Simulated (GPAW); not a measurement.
Cu3Sb in GPAW: convergence with smearing width (eV)

Cu3Sb:

```
Sb Cu
1.0
     0.00000    3.11295    3.11295
     3.11295    0.00000    3.11295
     3.11295    3.11295    0.00000
Sb Cu
1 3
Direct
  0.00000 0.00000 0.00000
  0.75000 0.75000 0.75000
  0.25000 0.25000 0.25000
  0.50000 0.50000 0.50000
```

The cell comes from a database or a generator and needn't be the stable form of this composition.

* Program: GPAW 26.7.0
* Task: convergence study
* Functional: PBE
* Potentials or basis: GPAW PAW data sets (gpaw-data 1.2.1)
* Cutoff: 600 eV
* Basis: pw
* k mesh: 6 × 6 × 6
* Occupations: marzari-vanderbilt, width 0.5 eV
* Spin: no spin polarisation

These are the settings of the first run; the series varies smearing width (eV), with any setting tied to it.

Hardware: 1 thread of Arm Neoverse V2, on a shared host.

Task: The values tried are 0.5, 0.3, 0.2, 0.15, 0.1, 0.05, 0.025, 0.01, loosest first. From which on does the pressure stay within 0.1 GPa of the tightest run that finished?

Result: From 0.2 on.

```tsv
smearing width (eV)	energy less the tightest run, at zero smearing (meV/atom)	pressure (GPa)	SCF cycles	CPU time (s)	peak memory (GiB)
0.5	-6.23	1.61	12	29	0.19
0.3	-2.19	1.80	12	28	0.19
0.2	-0.73	1.93	12	28	0.19
0.15	-0.28	1.98	12	28	0.19
0.1	-0.12	2.00	12	28	0.19
0.05	-0.10	1.95	12	28	0.19
0.025	0.00	1.95	12	28	0.19
0.01	0.00	1.95	12	28	0.19
```

Against the tightest run, the energy stays within 1 meV/atom from 0.2 on. Narrower smearing needs a denser k mesh, so at a fixed mesh the narrowest width isn't the most accurate. The tightest run that finished is the yardstick and may itself not be fully converged.

Caveat, for the tightest run too: with these Cu and Au data sets, volumes or pressures lay over 1.5 % or 2 GPa off other programs in two to four cells of ten; this smearing can pin the Fermi level at a band edge. Spin-orbit coupling is left out, which matters for the levels of Sb.
